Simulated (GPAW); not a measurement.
## Moving the functional in MnBr2

Space group P-3m1 (No. 164). a = 3.820 Å, b = 3.820 Å, c = 6.190 Å, α = 90.00°, β = 90.00°, γ = 120.00°
```tsv
atom	site	symmetry	x	y	z
Br	2d	3m.	0.6667	0.3333	0.7500
Mn	1a	-3m.	0.0000	0.0000	0.0000
```

Kept alike: task band structure; k mesh 5 × 5 × 3; occupations fermi-dirac, width 0.05 eV; collinear spin, ferromagnetic start. Program: GPAW, potentials by row: the program's PAW data sets (release 1.2.1) made for this functional (LDA); PAW data sets generated for this functional (PBEsol); GPAW PAW data sets (gpaw-data 1.2.1) (r2SCAN), cutoff 600 eV. The mesh is that of the run's cell of 3 atoms. No spin-orbit coupling.

| run | band gap (eV) | pressure (GPa) | largest site moment (μB) |
| --- | --- | --- | --- |
| A | 1.322 | -1.13 | 4.32 |
| B | 1.053 | -3.24 | 4.28 |
| C | 2.470 | 0.93 | 4.42 |

Pressure is positive in compression; the values hold the error of the finite cutoff, so their zero can differ a little from the energy's minimum. Spin-orbit coupling, left out here, moves the band edges of heavy atoms and can close or invert small gaps. The runs hold the magnetic state that their start led to, which needn't be the lowest. Gaps are the smaller of the mesh's and the band path's. Site moments count inside each atom's sphere or projector.

**Question.** The runs differ in the functional (and the potentials named above) alone: LDA; PBEsol; r2SCAN. Which run is which?

**Answer.** Run A is PBEsol; run B is LDA; run C is r2SCAN. The band gap runs from 1.053 (LDA) to 2.470 eV (r2SCAN). The pressure runs from -3.24 (LDA) to 0.93 GPa (r2SCAN). A positive pressure means that the functional's own cell is larger than the one given, a negative one that it is smaller. The largest site moment runs from 4.28 (LDA) to 4.42 μB (r2SCAN).

Wall time of the runs with 3 atoms in the input: LDA band structure, 2.1 min on one thread of Arm Neoverse V2; PBEsol band structure, 2.2 min on one thread of Arm Neoverse V2; r2SCAN band structure, 8.7 min on one thread of Arm Neoverse V1. This isn't a like-for-like benchmark. The hosts were shared, so the times are rough.
